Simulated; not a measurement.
The cell is COD entry 1005020, as deposited and not checked against the literature; nothing was relaxed.

An input for Ba$_{2}$ZnN$_{2}$ and the output that it gave: DFT, PBE, all-electron LAPW, scalar-relativistic.

```yaml
crystal:
  lattice:
    - [-2.076, 2.076, 6.5275]
    - [2.076, -2.076, 6.5275]
    - [2.076, 2.076, -6.5275]
  atoms:
    - { symbol: Ba, position: [0.3443, 0.3443, 0.0] }
    - { symbol: Ba, position: [0.6557, 0.6557, 0.0] }
    - { symbol: Zn, position: [0.0, 0.0, 0.0] }
    - { symbol: "N", position: [0.1411, 0.1411, 0.0] }
    - { symbol: "N", position: [0.8589, 0.8589, 0.0] }
kpoints:
  mp_grid: { grid: [5, 5, 7] }
  band_path:
    path:
      - [0.0, 0.0, 0.0]
      - [0.0, 0.0, 0.5]
      - [0.25, 0.25, 0.25]
      - [0.0, 0.5, 0.0]
      - [0.0, 0.0, 0.0]
      - [0.5, 0.5, -0.5]
      - [0.2752872118, 0.7247127882, -0.2752872118]
      - [-0.2752872118, 0.2752872118, 0.2752872118]
      - [0.0, 0.0, 0.0]
    npoints: 8
scf:
  occupations: { method: fermi_dirac, width: 0.02 }
hamiltonian:
  xc: pbe
  pseudopotentials: { kind: all_electron, lapw: { basis_error: 0.001 } }
output:
  forces: true
  stress: true
  eigenvalues: true
  fatbands: true
  populations: true
  dos: { projected: true, de: 0.2, e_range: [-14, 8] }
```

Output:

```
Warning: crystal.symmetry: narrowed to the stabiliser of the k-point mesh — unitary ops 16 → 4; excluded 12 operations that carry a point of the 5×5×7 mesh (shift [0, 0, 0]) off the mesh (the run samples exactly the mesh kpoints.mp_grid names, as under crystal.symmetry.detect: false, and its converged state has the mesh's symmetry, not the crystal's; ε∞, the Born charges and the force constants of a linear response (`dielectric:` by the response, `phonons.method: dfpt`) are averaged over those of the crystal's operations that the state keeps within a tolerance, where `mesh_tensors`, `unaveraged_element` or `gamma_mean_max_change_ev_ang2` stands beside them; a row that `dielectric.field_direction` solves alone is averaged likewise, with nothing beside; a Γ-centred mesh of equal divisions is mapped onto itself by every operation and keeps the whole group, as does a half-shifted one under kpoints.further_shifts: images)
Ba: projections on atomic orbitals take those of the free atom 1s2 2s2 2p6 3s2 3p6 3d10 4s2 4p6 4d10 5s2 5p6 6s2, of charge +0.00 (hamiltonian.pseudopotentials.projection_atoms)
Zn: projections on atomic orbitals take those of the free atom 1s2 2s2 2p6 3s2 3p6 3d10 4s2, of charge +0.00 (hamiltonian.pseudopotentials.projection_atoms)
N: projections on atomic orbitals take those of the free atom 1s2 2s2 2p3, of charge +0.00 (hamiltonian.pseudopotentials.projection_atoms)
LAPW: plane waves up to 11.184 Å⁻¹, error target 1.0e-3 eV per atom; small_component_spin mean_spin; N in spheres of 0.803 Å, 7 of its electrons in bands, Dirac shells []; Zn in spheres of 1.039 Å, 20 of its electrons in bands, Dirac shells []; Ba in spheres of 1.066 Å, 28 of its electrons in bands, Dirac shells []
Engine: dft
Pseudopotentials: kind: all_electron
Pseudopotential: Ba, LAPW, valence charge 28, Koelling and Harmon's equation, gaussian nucleus
Pseudopotential: Zn, LAPW, valence charge 20, Koelling and Harmon's equation, gaussian nucleus
Pseudopotential: N, LAPW, valence charge 7, Koelling and Harmon's equation, gaussian nucleus
Functional definition: PBE
  parameter kappa = 0.804
  parameter beta = 0.06672455060314922
  exchange = pbe_x(kappa = kappa, mu = beta*pi^2/3)
  correlation = pbe_c(beta = beta)
Crystal: 5 atoms, lattice volume = 112.528 Å³
Basis set: ecut = 476.6000340709785 eV, 2735 PW (Γ), FFT grids on a1+a3, a2+a3, a3, exchange–correlation at level 2
Bands: 54, of which v1, the nominal top of the filled ones, is band 45 counted from 1 (44 counted from 0)
Symmetry: 4 space group operations
k-points: 54 of 175
Non-local potential: Ba, projectors of the file, none
Non-local potential: Zn, projectors of the file, none
Non-local potential: N, projectors of the file, none
Initial density: superposition of atomic densities (chi_scale 0.1, normalization cell, long waves kept (reshape's long-wave potential 0.05 eV rms))
Initial wavefunctions: plane waves of lowest kinetic energy (no species holds an atomic orbital)
Functional: x = pbe(κ = 0.804, μ = 0.2195149727645171), c = pbe(β = 0.06672455060314922)
iter 1 solved again at ethr=3.09e-2 eV; its pass at ethr=1.00e-1 eV (dr2=2.78e1 eV) is discarded
SCF iter   1: F=—  HF=-494607.732535 eV  |F-HF|=—  |Δ(HF+E_count)|=         —  Δρ=1.11e-1  dr2=2.78e1  ethr=3.09e-2  ⟨swp⟩=2.0  Hψ=19467  notcnv=0
preconditioner: auto → Resta (q_TF=auto, 2.629 Å⁻¹)  ε∞=4.4  [insulator: Δε(μ)=2.979 eV  Ē_g=11.689 eV  σ=0.020 eV  W_gap=1.00  n_scr=32 (ndim 8)  ℏωp=21.6 eV  f_vac=0.000  D(μ)=0.00/eV (n_scr^D=0)  ε∞_Penn≈4.4]
iter 2 solved again at ethr=1.73e-3 eV; its pass at ethr=3.09e-2 eV (dr2=1.56e0 eV) is discarded
SCF iter   2: F=—  HF=-494601.414437 eV  |F-HF|=—  |Δ(HF+E_count)|=    6.32e0  Δρ=4.34e-2  dr2=1.56e0  ethr=1.73e-3  ⟨swp⟩=2.1  Hψ=15956  notcnv=0  defer=1
SCF iter   3: F=—  HF=-494600.412579 eV  |F-HF|=—  |Δ(HF+E_count)|=    1.00e0  Δρ=2.09e-2  dr2=1.33e0  ethr=1.73e-3  ⟨swp⟩=3.2  Hψ=10111  notcnv=0
SCF iter   4: F=—  HF=-494600.330918 eV  |F-HF|=—  |Δ(HF+E_count)|=         —  Δρ=9.14e-3  dr2=1.85e-1  ethr=1.48e-3  ⟨swp⟩=3.1  Hψ=9794  notcnv=0
the basis was enlarged: its passes take 5.9 MiB over the memory plan, 2 of 2 planned eigensolver slots
SCF iter   5: F=—  HF=-494600.130238 eV  |F-HF|=—  |Δ(HF+E_count)|=   2.01e-1  Δρ=6.72e-3  dr2=1.03e-1  ethr=2.05e-4  ⟨swp⟩=3.2  Hψ=10150  notcnv=0
SCF iter   6: F=—  HF=-494600.122886 eV  |F-HF|=—  |Δ(HF+E_count)|=   7.35e-3  Δρ=3.25e-3  dr2=3.51e-2  ethr=1.14e-4  ⟨swp⟩=3.0  Hψ=9867  notcnv=0
SCF iter   7: F=—  HF=-494600.120892 eV  |F-HF|=—  |Δ(HF+E_count)|=   1.99e-3  Δρ=9.52e-4  dr2=2.47e-3  ethr=3.89e-5  ⟨swp⟩=3.0  Hψ=9364  notcnv=0
SCF iter   8: F=—  HF=-494600.121359 eV  |F-HF|=—  |Δ(HF+E_count)|=   4.67e-4  Δρ=2.10e-4  dr2=6.57e-5  ethr=2.74e-6  ⟨swp⟩=3.0  Hψ=9396  notcnv=0
SCF iter   9: F=—  HF=-494600.121385 eV  |F-HF|=—  |Δ(HF+E_count)|=   2.57e-5  Δρ=6.74e-5  dr2=1.18e-5  ethr=7.30e-8  ⟨swp⟩=3.0  Hψ=9058  notcnv=0
SCF iter  10: F=—  HF=-494600.121386 eV  |F-HF|=—  |Δ(HF+E_count)|=   1.70e-6  Δρ=1.81e-5  dr2=5.31e-7  ethr=1.31e-8  ⟨swp⟩=3.0  Hψ=8687  notcnv=0
SCF iter  11: F=—  HF=-494600.121387 eV  |F-HF|=—  |Δ(HF+E_count)|=   3.18e-7  Δρ=8.46e-6  dr2=9.30e-8  ethr=5.90e-10  ⟨swp⟩=3.0  Hψ=9008  notcnv=0
SCF iter  12: F=-494600.121387 eV  HF=-494600.121387 eV  |F-HF|=4.31e-9  |Δ(HF+E_count)|=   2.07e-8  Δρ=2.36e-6  dr2=8.62e-9  ethr=1.03e-10  ⟨swp⟩=3.0  Hψ=9283  notcnv=0
SCF 1 converged in 12 iterations: F = -494600.121387 eV  dr2 = 8.62e-9
NSCF: frozen V_eff on 65 k-points
SCF converged after 12 iterations
Free energy (F): -494600.121387 eV
Harris-Foulkes:  -494600.121387 eV  (|F-HF|=4.31e-9)
Internal energy: -494600.121387 eV  (E = F + TS)
E sigma→0 (E₀):  -494600.121387 eV
Fermi energy:    11.315286 eV
--- Per-component energies (eV) ---
  E_band       = -6314.558301
  E_kinetic    = 524501.483075
  E_xc         = -13112.442694
  E_electrostatic = -1005989.161768  (all electrons and nuclei)
  E_smearing   = -0.000000  (= −TS)
  E_closure    = 0.000000  (closes the sum)
  E_atoms      = -494576.200076  (free atoms, spherical and without spin; not in F)
  Σ components = -494600.121387   (vs F -494600.121387, Δ=0.00e0)
  Basis errors (estimates in eV, not in F): energy 5.7e-4 per atom: plane waves 5.3e-4 (3.2e-4 summed), levels above the bands 4.1e-109, relativity 4.8e-8, radial functions 4.2e-5, core shells 4.6e-7; eigenvalues (radial functions only) 3.5e-6; not estimated: angular momenta, meshes, grids; target (lapw.basis_error) 1.0e-3; muffin-tin radii N 0.803 Å, Zn 1.039 Å, Ba 1.066 Å
--- Forces (eV/Å), atoms counted from 1 ---
  atom   1  Ba    -0.00002529    -0.00002529    -0.04374220
  atom   2  Ba     0.00002529     0.00002529     0.04374220
  atom   3  Zn    -0.00000000     0.00000000     0.00000000
  atom   4  N     -0.00002536    -0.00002536    -0.04402391
  atom   5  N      0.00002536     0.00002536     0.04402391
  max |Σ_I F_I| component: 0.00e0 eV/Å
--- Stress (GPa, compression-positive) ---
        0.996657       0.000254      -0.000092
        0.000254       0.996657      -0.000092
       -0.000092      -0.000092      -0.289930
  P = ⅓ Tr σ = 0.5678 GPa (5.678 kbar)
--- Band table (eV; the first three rows and the last of 54) ---
  k-point 0: bands = ["-364.2367", "-364.2367", "-225.6819", "-225.6819", "-162.8277", "-162.8277", "-162.7907", "-162.7907", "-162.7907", "-162.7907", "-114.7257", "-71.6014", "-71.6014", "-71.6000", "-71.6000", "-71.5999", "-71.5999", "-71.5701", "-71.5701", "-71.5608", "-71.5608", "-68.9015", "-68.9015", "-68.8215", "-15.9842", "-15.7716", "-2.2620", "-1.9505", "-1.4783", "-1.1118", "-1.1118", "-0.7281", "-0.7281", "-0.0237", "4.2854", "4.2968", "4.2968", "4.3033", "4.3493", "8.0409", "9.1310", "10.0667", "10.0667", "11.0143", "11.0144", "11.8931", "12.3360", "13.6018", "14.7290", "15.3438", "15.3438", "15.4556", "15.4556", "16.1416"]
  k-point 1: bands = ["-364.2367", "-364.2367", "-225.6819", "-225.6819", "-162.8277", "-162.8277", "-162.7907", "-162.7907", "-162.7907", "-162.7907", "-114.7257", "-71.6014", "-71.6014", "-71.6000", "-71.6000", "-71.5999", "-71.5999", "-71.5701", "-71.5701", "-71.5608", "-71.5608", "-68.9015", "-68.9015", "-68.8215", "-15.9518", "-15.7739", "-2.4746", "-2.2523", "-1.5297", "-1.2264", "-0.8195", "-0.8026", "-0.4408", "0.0891", "4.2691", "4.2951", "4.3214", "4.3298", "4.3678", "7.9839", "9.1583", "9.2949", "9.8895", "10.2855", "10.8510", "12.0875", "13.1858", "14.0051", "15.0101", "15.1579", "15.2091", "15.5654", "15.8885", "16.7533"]
  k-point 2: bands = ["-364.2367", "-364.2367", "-225.6819", "-225.6819", "-162.8277", "-162.8277", "-162.7907", "-162.7907", "-162.7907", "-162.7907", "-114.7257", "-71.6014", "-71.6014", "-71.6000", "-71.6000", "-71.5999", "-71.5999", "-71.5701", "-71.5701", "-71.5608", "-71.5608", "-68.9015", "-68.9015", "-68.8215", "-15.8789", "-15.7804", "-2.6744", "-2.3492", "-1.4704", "-1.3847", "-0.9658", "-0.7776", "-0.5589", "0.1436", "4.2442", "4.2926", "4.3189", "4.3614", "4.4473", "7.9414", "9.1512", "9.2584", "9.6742", "9.8972", "10.8444", "12.1732", "13.6257", "13.9343", "14.0463", "15.4662", "15.8576", "16.5760", "16.9407", "17.0884"]
  k-point 53: bands = ["-364.2367", "-364.2367", "-225.6819", "-225.6819", "-162.8277", "-162.8277", "-162.7907", "-162.7907", "-162.7907", "-162.7907", "-114.7257", "-71.6014", "-71.6014", "-71.6000", "-71.6000", "-71.5999", "-71.5999", "-71.5701", "-71.5701", "-71.5608", "-71.5608", "-68.9015", "-68.9015", "-68.8215", "-15.9348", "-15.8005", "-2.6645", "-2.1662", "-1.1225", "-1.0471", "-1.0368", "-0.7006", "-0.4805", "-0.1416", "4.2701", "4.2788", "4.3157", "4.3459", "4.4376", "6.9606", "9.5755", "9.8205", "10.1089", "10.3050", "10.5390", "12.7706", "13.1961", "13.8643", "14.0413", "14.8164", "15.1907", "15.8433", "16.8165", "17.4979"]
--- Löwdin populations: 5 sites ---
  site symbol       q [e]
     0     Ba     54.4135
     1     Ba     54.4135
     2     Zn     28.8554
     3      N      8.6214
     4      N      8.6214
  spilling = 0.006890 (of n_electrons = 156.000000)
```

The run behind this (5 atoms in its input) took 6.1 min on 2 threads (processor not recorded). The program was a development build.
